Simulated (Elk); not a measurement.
**CsI: levels along high-symmetry lines**

```
CELL_PARAMETERS angstrom
4.66521 0.00000 0.00000
0.00000 4.66521 0.00000
0.00000 0.00000 4.66521
ATOMIC_POSITIONS crystal
Cs 0.00000 0.00000 0.00000
I 0.50000 0.50000 0.50000
```

Atom numbers follow the list: Cs1, I2.

Structure from Materials Project entry mp-1056920 (possibly hypothetical), not relaxed further.

Spin–orbit coupling is left out, though it moves levels of the heavy atoms by tenths of an eV or more.

Computed with DFT, PBE, all-electron APW+lo, Dirac cores, scalar-relativistic bands (Elk 11.2.3 with local patches).

Sampling and basis: a Γ-centred 5×5×5 k mesh, Fermi–Dirac smearing of 0.0272 eV, R·Kmax = 8 on the mean sphere radius, lmax = 10, no spin polarisation; Elk's stock basis has no local orbital for empty d or f shells, so empty levels can lie too high; no run of a second program bears this one out, and levels, gaps and moments can depend on Elk's basis and start.

Points in fractions of the reciprocal vectors of this cell: Γ (0, 0, 0), X (0, 0.5, 0), M (0.5, 0.5, 0), R (0.5, 0.5, 0.5). The path joins them by straight lines in the order Γ–X–M–Γ–R–X–R–M; legs that retrace an earlier one aren't tabulated. Energies are in eV from the top of the valence band.

(1) Metal or insulator at this level of theory?

(2) Tabulate bands 14 to 21, counted from the lowest band of the run, along the path.

(3) What is the character of the state at the top of the valence band on the path?

(4) What is the character of the state at the bottom of the conduction band on the path?

Answers

(1) An insulator or semiconductor: gap 3.70 eV, indirect from M (0.5, 0.5, 0) to Γ.

(2) 
```csv
k (1/Å),point,band 14,band 15,band 16,band 17,band 18,band 19,band 20,band 21
0.00,Γ,-7.16,-7.16,-0.09,-0.09,-0.09,3.70,4.28,4.28
0.13,,-7.16,-7.16,-0.26,-0.10,-0.10,3.92,4.34,4.48
0.27,,-7.15,-7.15,-0.64,-0.13,-0.13,4.45,4.51,5.03
0.40,,-7.13,-7.13,-1.03,-0.17,-0.17,4.76,5.14,5.73
0.54,,-7.12,-7.12,-1.31,-0.19,-0.19,5.06,5.84,6.31
0.67,X,-7.11,-7.11,-1.40,-0.20,-0.20,5.23,6.24,6.45
0.81,,-7.15,-7.11,-1.35,-0.27,-0.19,5.26,6.08,6.35
0.94,,-7.24,-7.10,-1.20,-0.44,-0.14,5.11,5.66,6.47
1.08,,-7.34,-7.09,-1.02,-0.63,-0.07,4.72,5.26,6.50
1.21,,-7.43,-7.08,-0.86,-0.76,-0.02,4.39,5.00,6.20
1.35,M,-7.46,-7.08,-0.80,-0.80,0.00,4.26,4.91,6.10
1.51,,-7.41,-7.09,-0.85,-0.77,-0.03,4.43,5.03,6.17
1.66,,-7.31,-7.10,-0.91,-0.67,-0.09,4.76,5.28,6.38
1.82,,-7.21,-7.12,-0.85,-0.51,-0.13,4.97,5.14,6.01
1.98,,-7.16,-7.14,-0.61,-0.33,-0.13,4.61,4.75,5.12
2.14,,-7.16,-7.16,-0.27,-0.16,-0.11,3.99,4.41,4.51
2.30,Γ,-7.16,-7.16,-0.09,-0.09,-0.09,3.70,4.28,4.28
2.47,,-7.17,-7.15,-0.26,-0.15,-0.15,4.02,4.48,4.48
2.63,,-7.21,-7.14,-0.53,-0.30,-0.30,4.74,4.99,4.99
2.80,,-7.26,-7.18,-0.65,-0.51,-0.51,5.54,5.65,5.65
2.97,,-7.30,-7.27,-0.73,-0.73,-0.68,5.83,6.10,6.10
3.13,,-7.34,-7.34,-0.94,-0.94,-0.81,5.71,6.39,6.39
3.30,,-7.37,-7.37,-1.09,-1.09,-1.03,6.33,6.75,6.75
3.47,R,-7.37,-7.37,-1.15,-1.15,-1.15,7.00,7.00,7.00
3.62,,-7.36,-7.36,-1.11,-1.10,-1.04,6.41,6.65,6.79
3.78,,-7.33,-7.31,-1.03,-0.95,-0.76,5.72,6.11,6.35
3.94,,-7.28,-7.25,-1.03,-0.73,-0.45,5.45,5.77,5.90
4.10,,-7.21,-7.18,-1.16,-0.48,-0.26,5.54,5.71,5.80
4.26,,-7.14,-7.13,-1.33,-0.28,-0.20,5.31,6.08,6.23
4.42,X,-7.11,-7.11,-1.40,-0.20,-0.20,5.23,6.24,6.45
5.37,R,-7.37,-7.37,-1.15,-1.15,-1.15,7.00,7.00,7.00
5.54,,-7.39,-7.33,-1.10,-1.10,-1.01,6.33,6.69,6.69
5.71,,-7.42,-7.23,-0.98,-0.98,-0.65,5.29,6.23,6.35
5.88,,-7.45,-7.13,-0.86,-0.86,-0.21,4.53,5.31,6.16
6.04,M,-7.46,-7.08,-0.80,-0.80,0.00,4.26,4.91,6.10
```

(3) I p 64 % inside the spheres, with 35 % between them (or in higher l).

(4) I s 10 %, Cs s 9 % inside the spheres, with 81 % between them (or in higher l).

The Elk run behind this (2 atoms in its input) took 34 s of wall time on one thread (processor not recorded).
